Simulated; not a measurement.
# HgS: single point with PBE0

HgS:

```
Hg S
1.0
     0.00000    2.79076    2.79076
     2.79076    0.00000    2.79076
     2.79076    2.79076    0.00000
Hg S
1 1
Direct
  0.00000 0.00000 0.00000
  0.50000 0.50000 0.50000
```

Measurements of this composition are mostly on another form, of space group No. 152.

- Program: an electronic-structure code
- Task: single point
- Functional: PBE0
- Potentials or basis: built-in PAW
- Cutoff: 420 eV (not typed: the program's choice for these potentials)
- k mesh: 6 × 6 × 6
- Occupations: fermi-dirac, width 0.05 eV
- Spin: no spin polarisation

```json
{
 "Pressure": "-2.7 GPa",
 "Band gap on the k mesh": "none (metal or under the smearing width)"
}
```

Levels at points of the mesh, in eV from the Fermi level:
```
             k point  band 10  band 11  band 12  band 13  band 14  band 15  band 16  band 17
  (0.00, 0.00, 0.00)    -7.67    -1.58    -1.58    -1.58    -0.27    11.02    11.02    11.02
 (0.00, 0.00, -0.50)    -7.35    -5.83     0.00     0.00     4.29     6.47     6.92     6.92
(0.00, -0.50, -0.50)    -6.57    -5.07    -2.94    -2.94    -1.10     7.89    10.67    12.32
```

It took 13 s on 1 × NVIDIA H100 80GB HBM3 with 2 threads of AMD EPYC 7R13 Processor (Zen 3), with other jobs on the host, peak memory 2.1 GiB.

Caveat: the PAW data sets come from PBE, with cores solved anew for the run's functional, which leaves a small shift of forces and pressure; the thresholds are loose for stress. Spin-orbit coupling is left out, which matters for the levels of Hg.
